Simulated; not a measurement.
# Ta₂PdS₆ (C2/m): the band gap by level of theory

All numbers come from a PAW code. Non-magnetic throughout; all numbers are computed.

Structure: a 9-atom cell of Ta₂PdS₆ started from a crystallographic database, at its r2SCAN+rVV10 minimum. Space group C2/m (No. 12), monoclinic; a = 11.884 Å, b = 3.281 Å, c = 9.985 Å, β = 115.7° in the conventional setting, 19.49 Å³ an atom. Ta is surrounded by 7 S at 2.48–2.60 Å; Pd is surrounded by 4 S at 2.33–2.35 Å; S is surrounded by 1 Pd at 2.35 Å and 2 Ta at 2.49 Å; S is surrounded by 1 Pd at 2.33 Å and 2 Ta at 2.48 Å; S is surrounded by 3 Ta at 2.48–2.60 Å.

```
Ta Pd S
1.0
     5.94197   -1.64067    0.00899
     5.94197    1.64067    0.00899
    -4.34215    0.00000    8.99114
Ta Pd S
2 1 6
Direct
  0.31502 0.31502 0.70589
  0.68498 0.68498 0.29411
  0.00000 0.00000 0.00000
  0.01282 0.01282 0.24107
  0.98718 0.98718 0.75893
  0.78275 0.78275 0.87233
  0.21725 0.21725 0.12767
  0.33976 0.33976 0.45922
  0.66024 0.66024 0.54078
```

On this one geometry the levels give:

| level | k mesh | gap (eV) | kind | edges | least direct gap (eV) | rough cost |
| --- | --- | --- | --- | --- | --- | --- |
| LDA | 8×8×4 | none (overlap 0.35) | – | – | – | 40 core-seconds |
| PBE | 8×8×4 | none (overlap 0.24) | – | – | – | 40 core-seconds |
| PBE+SOC | 8×8×4 | none (overlap 0.23) | – | – | – | 6 core-minutes |
| r2SCAN | 8×8×4 | none (overlap 0.04) | – | – | – | 90 core-seconds |
| HSE06 | 6×6×2 | 0.33 | indirect | A → D₂–A (0.10) | 0.69 | 16 core-minutes |

All runs use a smearing of 0.02 eV.
Wave cutoffs: 420 eV, 500 eV (r2SCAN).
Points off the special ones are mesh points or PBE's searched band edges, reused at the other levels.
Costs come from shared machines and give only the order; PBE's includes the band path. The runs had 4 threads of Arm Neoverse V2, on a shared host.

HSE06 gives an indirect gap of 0.33 eV, from A to D₂–A (0.10 of the way from D₂); the least direct gap is 0.69 eV at Y₂–Γ (0.50 of the way from Y₂). With PBE+SOC the bands overlap by 0.23 eV (counted from 1, band 80 peaks at A and band 81 bottoms out at D₂–A (0.10 of the way from D₂)): no gap.

The levels disagree on the kind of gap: indirect with HSE06; no gap with LDA, PBE, PBE+SOC, r2SCAN.

Only the levels marked +SOC include spin-orbit coupling.

Overlapping bands make a metal at that level, for which these meshes are coarse; small forces, stresses and energy differences are uncertain. A small overlap in a semilocal functional can be an artefact that a hybrid or GW lifts.

The meshes of the hybrids are coarse, so their gaps aren't converged to the digits shown.
